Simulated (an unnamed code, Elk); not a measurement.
ZrB$_{2}$: Fourier components of the all-electron density

```
Zr B
1.0
     3.16500    0.00000    0.00000
    -1.58250    2.74097    0.00000
     0.00000    0.00000    3.52000
Zr B
1 2
Direct
  0.00000 0.00000 0.00000
  0.33333 0.66667 0.50000
  0.66667 0.33333 0.50000
```

Atoms are numbered in the order listed.

The cell is COD entry 1510856, as deposited and not checked against the literature; nothing was relaxed.

Method: DFT, PBE, all-electron APW+lo, Dirac cores, scalar-relativistic bands in Elk 11.2.3 with local patches.

Settings: a Γ-centred 10×10×8 k mesh, Fermi–Dirac smearing of 0.0272 eV, R·Kmax = 8 on the mean sphere radius, lmax = 10, no spin polarisation; the unnamed code's LAPW agrees with Elk's plain run of this crystal in finding no gap (where the two part, Elk's levels and gaps are left out).

|F| is in electrons for the cell listed above (3 atoms), for atoms at rest (no thermal factor, no anomalous dispersion); h k l refer to that cell's reciprocal vectors, one member of each set of equal d and |F|.

```json
{"h k l": "0 0 1", "count": "2", "d (Å)": "3.5200", "sin θ/λ (1/Å)": "0.142", "F modulus (e)": "?"}
{"h k l": "1 -1 0", "count": "6", "d (Å)": "2.7410", "sin θ/λ (1/Å)": "0.182", "F modulus (e)": "28.96"}
{"h k l": "1 -1 1", "count": "12", "d (Å)": "2.1626", "sin θ/λ (1/Å)": "0.231", "F modulus (e)": "32.43"}
{"h k l": "0 0 2", "count": "2", "d (Å)": "1.7600", "sin θ/λ (1/Å)": "0.284", "F modulus (e)": "31.90"}
{"h k l": "1 1 0", "count": "6", "d (Å)": "1.5825", "sin θ/λ (1/Å)": "0.316", "F modulus (e)": "30.30"}
{"h k l": "0 1 -2", "count": "12", "d (Å)": "1.4810", "sin θ/λ (1/Å)": "0.338", "F modulus (e)": "23.89"}
{"h k l": "1 -2 -1", "count": "12", "d (Å)": "1.4433", "sin θ/λ (1/Å)": "0.346", "F modulus (e)": "?"}
{"h k l": "0 2 0", "count": "6", "d (Å)": "1.3705", "sin θ/λ (1/Å)": "0.365", "F modulus (e)": "23.13"}
{"h k l": "2 -2 -1", "count": "12", "d (Å)": "1.2771", "sin θ/λ (1/Å)": "0.392", "F modulus (e)": "25.52"}
{"h k l": "2 -1 -2", "count": "12", "d (Å)": "1.1768", "sin θ/λ (1/Å)": "0.425", "F modulus (e)": "26.16"}
{"h k l": "0 0 3", "count": "2", "d (Å)": "1.1733", "sin θ/λ (1/Å)": "0.426", "F modulus (e)": "19.55"}
{"h k l": "2 0 -2", "count": "12", "d (Å)": "1.0813", "sin θ/λ (1/Å)": "0.462", "F modulus (e)": "?"}
```

(1) Fill in the row 0 0 1.

(2) Fill in the row 2 0 -2.

(3) Fill in the row 1 -2 -1.

(4) What is F(000)?

Answers

(1) |F| = 26.99 e.

(2) |F| = 20.29 e.

(3) |F| = 21.84 e.

(4) The number of electrons in the cell, 50.

Wall-clock with 3 atoms in the input: unnamed code, 22 s on one thread (processor not recorded). Time covers all that its run computed. Some hosts were shared with other jobs. The unnamed code was a development build.
